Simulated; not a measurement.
A crystal relaxed with r2SCAN+rVV10 has space group I4/mmm (No. 139) and a = 4.606 Å, c = 11.261 Å.

```
atom  site       x       y       z
  Xx    4e  0.0000  0.0000  0.1145
  Br    4e  0.0000  0.0000  0.3440
```

The r2SCAN gap is indirect, 2.18 eV (S₀–Γ (0.28 of the way from S₀) to Γ–M (0.62 of the way from Γ)), below the direct gap of 2.91 eV at Γ–M (0.70 of the way from Γ). HSE06 gives an indirect gap of 2.73 eV, from S₀–Γ (0.28 of the way from S₀) to Γ–M (0.62 of the way from Γ); the least direct gap is 3.41 eV at Γ–M (0.70 of the way from Γ). Meshes: r2SCAN 8×8×8, HSE06 6×6×6.

Problem. Which element is Xx?
A. Cd
B. Mg
C. Zn
D. Hg

Solution. D. Xx is Hg: a 4-atom cell of HgBr started from a crystallographic database. Hg is surrounded by 1 Hg at 2.58 Å and 1 Br at 2.58 Å; Br is surrounded by 1 Hg at 2.58 Å.

Calculated for a static, non-magnetic cell.

Spin-orbit coupling is left out; in compounds of Pb, Bi, Tl or Hg it can lower a gap by up to about 1 eV, split its edges or invert the bands.

Where an edge lies off the special points, it is a point of the mesh or the k point where a search put PBE's edge or least direct gap, reused for the other functionals, whose own edges may lie a little apart.

Time and hardware: 7 timed runs behind this (inputs of 4 atoms) took 8.8 s to 7.3 min of wall time each (median 31 s), on 4 threads of Arm Neoverse N1. Of these: PBE band structure, 9 s; HSE06 single point, 7.1 min. The times give a sense of scale, and aren't a controlled comparison. The hosts were shared, so the times are rough. The program was a development build.
